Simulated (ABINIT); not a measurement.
InRh:

```
In Rh
1.0
     3.19600    0.00000    0.00000
     0.00000    3.19600    0.00000
     0.00000    0.00000    3.19600
In Rh
1 1
Direct
  0.50000 0.50000 0.50000
  0.00000 0.00000 0.00000
```

```yaml
Program: ABINIT 10.8.3 (patched build)
Task: single point
Functional: PBEsol
Potentials_or_basis: PseudoDojo NC SR PBEsol v0.4.1 standard
Cutoff: 1197 eV
k_mesh: 8 × 8 × 8
Occupations: fermi-dirac, width 0.05 eV
Spin: no spin polarisation
```

On this cell: pressure -0.6 GPa; largest force zero by symmetry; band gap on the k mesh none (metal or under the smearing width).

The same run follows on a disturbed copy (atoms moved at random, drawn with an rms of 0.05 Å):

```
In Rh
1.0
     3.19600    0.00000    0.00000
     0.00000    3.19600    0.00000
     0.00000    0.00000    3.19600
In Rh
1 1
Direct
  0.47901 0.49434 0.48482
  0.99671 0.98685 0.99456
```

Problem. What does the disturbed cell give?

Solution. The energy (extrapolated to zero smearing) moves by +7.5 meV/atom; pressure -0.3 GPa; largest force 0.436 eV/Å; band gap on the k mesh none (metal or under the smearing width).

Forces in eV/Å, atoms in the order of the input:
```
In   0.357 -0.153  0.198
Rh  -0.357  0.153 -0.198
```

Stress tensor (GPa, compression positive):
```
-0.43 -0.20  0.25
-0.20 -0.24 -0.11
 0.25 -0.11 -0.27
```

Run times: of two timed runs behind this (PBEsol single point; inputs of 2 atoms), the shorter needed 71 s of wall time and the longer 8.8 min, on one thread of Arm Neoverse V1. Launch command: `abinit run.abi > log 2>&1`. The hosts were shared with other jobs.
